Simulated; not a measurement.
Point defect: Se on an O site in SrO

These are results of DFT PBE, scalar-relativistic, plane waves, PAW, not measurements. Settings: 420 eV cutoff, 2×2×2 k-mesh, shifted by half a step, Gaussian smearing of 0.01 eV, collinear spin in charge +1, -1 alone.

Host crystal, relaxed:

```
Sr O
1.0
     0.00000    2.59745    2.59745
     2.59745    0.00000    2.59745
     2.59745    2.59745    0.00000
Sr O
1 1
Direct
  0.50000 0.50000 0.50000
  0.00000 0.00000 0.00000
```

Supercell of 32 atoms, rows in host cell vectors: -3 1 1; 1 -3 1; 1 1 1. Atoms relax at the host's cell, keeping the symmetry that the supercell leaves at the site. The cell is small, so energies carry finite-size errors of tenths of an eV. The host's Kohn–Sham gap is 3.33 eV. Atoms are taken from and returned to the elements' standard states. Charged cells are corrected for image charges with the computed static dielectric tensor (mean 21.0) and aligned with the host's potential at far atoms (alignment terms reach 0.36 eV; the program doubts the alignment in some charges, where it is up to 0.31 eV). No band-filling term is added, and the Fermi level counts from the host's valence band top.

Starting moments were lost in some runs.

Defect: Se on an O site set at (0.000, 0.000, 0.000) of the host cell. Before relaxation its nearest neighbours are 6 Sr at 2.60 Å.

| charge | E_f at the valence band top (eV) | over the neutral state (eV) | moment (μB) | largest move (Å) | atoms near the site |
| --- | --- | --- | --- | --- | --- |
| +1 | 3.56 | -0.06 | 1.00 | 0.21 | 6 Sr at 2.81 Å |
| 0 | 3.62 | 0.00 | 0.00 | 0.20 | 6 Sr at 2.79 Å |
| -1 | 7.18 | 3.57 | 0.50 | 0.20 | 6 Sr at 2.79 Å |

Among the charges computed the stable one is +1 at the valence band top, changing to 0 at 0.06 eV. In charge -1 the extra carrier would gain by moving to a band edge of the host, so it isn't bound in the gap. In charge +1, -1 the cell has partly filled bands: a level of the defect may be part filled, the carrier may sit in the host's bands, or levels may cross between the k points, so transitions that involve it are doubtful. Fractional moments come from partly filled bands of the small cell.

Time and hardware: 7 of the runs behind this needed 2.9 to 74 s of wall time each (median 32 s), on 1 to 4 threads of Arm Neoverse N1 (where recorded). Of these: PBE single point, 7.4 s on 4 threads; PBE relaxation (3 runs), 32 to 74 s each on 4 threads. Launch command of the longest: `dft run input.yaml --threads 4 --pin off --max-ram 6144MiB --backend cpu --events-out ev --progress --plain --runs-dir out`. Each time covers all that its run computed. Some machines were shared, and the program was a development build.
